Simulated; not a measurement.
**Equilibrium volume of AlPt by functional**

```yaml
crystal:
  lattice:
    - [3.09155, 0.00000, 0.00000]
    - [0.00000, 3.09155, 0.00000]
    - [0.00000, 0.00000, 3.09155]
  atoms:
    - { symbol: Al, position: [0.00000, 0.00000, 0.00000] }
    - { symbol: Pt, position: [0.50000, 0.50000, 0.50000] }
```

Structure from Materials Project entry mp-10903 (possibly hypothetical), not relaxed further.

Spin polarisation is left out, and whether a magnetic state lies lower isn't shown here.

Spin–orbit coupling is left out, though it moves levels of the heavy atoms by tenths of an eV or more.

All-electron LAPW, scalar-relativistic.

Numerical set-up: a Γ-centred 11×11×11 k mesh, Fermi–Dirac smearing of 0.03 eV, basis error target 1 meV/atom, no spin polarisation.

With r²SCAN, a Birch–Murnaghan fit over five volumes gives V0 = 14.43 Å³/atom, B0 = 203.5 GPa and B0′ = 4.69. At the listed cell (14.77 Å³/atom) the functionals give these pressures:

```json
{"functional": "r²SCAN", "P (GPa)": "-4.60"}
{"functional": "LDA", "P (GPa)": "-9.76"}
{"functional": "PBEsol", "P (GPa)": "-5.71"}
{"functional": "PBE", "P (GPa)": "-0.22"}
```

Task: Taking the stiffness at this cell, B = B0 + B0′P = 181.9 GPa, to hold for all functionals, estimate each one's zero-pressure volume for this shape.

Result: Murnaghan's form from the cell, V0 = V (1 − B0′P/B)^(−1/B0′), gives LDA 14.08, PBEsol 14.35, PBE 14.76 Å³/atom, against 14.43 for r²SCAN; in length, LDA -0.8 %, PBEsol -0.2 %, PBE +0.8 % from r²SCAN. Each functional's own stiffness differs, by 20 to 30 % at times, and the shifts of volume are uncertain by as much.

Task: A second LDA run at V/V(cell) = 1.04 gives -15.62 GPa. Use both LDA points to improve its estimate.

Result: The mean modulus over that step is −ΔP/Δln V = 150 GPa. A Murnaghan curve with the same B0′ through both points has B0 = 209 GPa and V0 = 14.02 Å³/atom, which replaces the first estimate of 14.08.

Task: A second PBEsol run at V/V(cell) = 0.96 gives 2.16 GPa. Use both PBEsol points to improve its estimate.

Result: The mean modulus over that step is −ΔP/Δln V = 193 GPa. A Murnaghan curve with the same B0′ through both points has B0 = 201 GPa and V0 = 14.33 Å³/atom, which confirms the first estimate of 14.35.

Task: A second PBE run at V/V(cell) = 0.96 gives 8.04 GPa. Use both PBE points to improve its estimate.

Result: The mean modulus over that step is −ΔP/Δln V = 202 GPa. A Murnaghan curve with the same B0′ through both points has B0 = 185 GPa and V0 = 14.76 Å³/atom, which confirms the first estimate of 14.76.

Run times: 11 timed runs behind this (inputs of 2 atoms) needed 9.6 to 29 s of wall time each (median 12 s), on one thread (processor not recorded). The program was a development build.
